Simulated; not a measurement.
## LuHg (CsCl-type structure)

**What was measured.** A cell as deposited of cubic LuHg (space group Pm-3m), temperature not stated, from the Crystallography Open Database (1984), has a = 3.607 Å and 23.46 Å³/atom.

Computed with an electronic-structure code (plane waves, PAW, 420 eV cutoff): PBE, scalar-relativistic, no spin polarisation, 10×10×10 k-mesh, Gaussian smearing of 0.05 eV; PAW files: the program's generated set soft_2.

```
Lu Hg
1.0
     3.65480    0.00000    0.00000
     0.00000    3.65480    0.00000
     0.00000    0.00000    3.65480
Lu Hg
1 1
Direct
  0.00000 0.00000 0.00000
  0.50000 0.50000 0.50000
```

The start was a prototype's sites filled with these elements; the Crystallography Open Database holds the compound in this structure.

The cell above was scaled in volume, its shape and atoms being fixed by the lattice's symmetry. Energies are counted from the cell above.

```json
{"V (Å³/atom)": "23.07", "ΔE (meV/atom)": "18.5", "P (GPa)": "4.6"}
{"V (Å³/atom)": "23.43", "ΔE (meV/atom)": "9.5", "P (GPa)": "3.2"}
{"V (Å³/atom)": "23.92", "ΔE (meV/atom)": "2.3", "P (GPa)": "1.5"}
{"V (Å³/atom)": "24.41", "ΔE (meV/atom)": "0.0", "P (GPa)": "0.0"}
{"V (Å³/atom)": "24.90", "ΔE (meV/atom)": "2.1", "P (GPa)": "-1.3"}
{"V (Å³/atom)": "25.39", "ΔE (meV/atom)": "?", "P (GPa)": "?"}
{"V (Å³/atom)": "26.12", "ΔE (meV/atom)": "23.3", "P (GPa)": "-4.1"}
{"V (Å³/atom)": "26.85", "ΔE (meV/atom)": "45.2", "P (GPa)": "-5.4"}
```

Task: Fill in the withheld row.

Result: ΔE (meV/atom): 8.0, P (GPa): -2.5.

Task: What do the points give for the equilibrium volume, the bulk modulus and its pressure derivative (third-order Birch–Murnaghan)?

Result: V0 = 24.41 Å³/atom, B0 = 72 GPa, B0′ = 4.8.

B0·V0 = 71.5 GPa × 24.41 Å³ = 10.90 eV/atom sets the scale: near the minimum ΔE ≈ ½ B0 V0 x², with x = V/V0 − 1, and a pressure of 0.7 GPa squeezes the volume by about 1 %. At the ends of the curve: x = −5.5 % predicts 16.6 meV/atom and the run gives 18.5; x = +10.0 % predicts 54.3 meV/atom and the run gives 45.2. The lopsidedness is anharmonic: atoms resist being pushed together more than being pulled apart.

**Comparison.** The computed cell (3.655 Å, 24.41 Å³/atom) differs from the database's by +4.0 % in volume, about +1.3 % in length. PBE usually overestimates volumes by a few per cent. Spin–orbit coupling, left out, also moves the volume of such heavy elements' compounds.

These numbers lack spin–orbit coupling. The run is a metal.

Cost: 8 of the runs behind this (PBE single point; inputs of 2 atoms) took 2.3 to 15 s of wall time each (median 2.8 s), on 2 threads of Arm Neoverse V1. Launch command: `dft run input.yaml --threads 2 --pin off --max-ram 2662MiB --backend cpu --events-out ev --progress --plain --runs-dir out`. The hosts were shared with other jobs. The program was a development build.
